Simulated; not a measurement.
**ZrSc under changes of volume**

One of the cells (24.056 Å³/atom); the others are scaled copies at fixed shape and fractional positions:

```
Zr Sc
1.0
     3.28285    0.00000    0.00000
    -1.64142    2.84303    0.00000
     0.00000    0.00000    5.15501
Zr Sc
1 1
Direct
  0.66667 0.33333 0.00000
  0.00000 0.00000 0.50000
```

The cell comes from a database or a generator and needn't be the stable form of this composition.

- Program: an electronic-structure code
- Functional: PBE
- Potentials or basis: built-in PAW
- Cutoff: 420 eV (not typed: the program's choice for these potentials)
- k mesh: 9 × 9 × 5
- Occupations: fermi-dirac, width 0.05 eV
- Spin: no spin polarisation

```csv
volume (Å³/atom),energy over the lowest point (meV/atom),pressure (GPa)
22.613,?,?
23.094,4.37,2.3
23.575,0.00,0.7
24.056,0.32,-0.8
24.538,4.95,-2.2
25.019,13.51,-3.4
25.500,25.68,-4.6
```

Question: What does the run at 22.613 Å³/atom give?

Answer: Energy over the lowest point 13.87 meV/atom; pressure 4.1 GPa.

Worked out: A Birch-Murnaghan fit of order 3 (a polynomial in V^(-2/3)) to the other rows has its minimum at 23.78 Å³/atom with B0 = V·E''(V) = 74 GPa and B' = 3.3 at fixed shape and positions, which overstates the stiffness. It gives 13.86 meV/atom at 22.613 Å³/atom, against the run's 13.87, and -dE/dV = 4.1 GPa, against 4.1.

Energies are extrapolated to zero smearing.

Run times: 7 timed runs behind this (PBE single point; inputs of 2 atoms) took 1.1 to 2 s of wall time each (median 1.2 s), on 2 threads of Arm Neoverse V2. Launch command: `dft run input.yaml --threads 2 --pin off --max-ram 5632MiB --backend cpu --events-out ev --progress --plain --runs-dir out`. The hosts were shared with other jobs. The program was a development build.
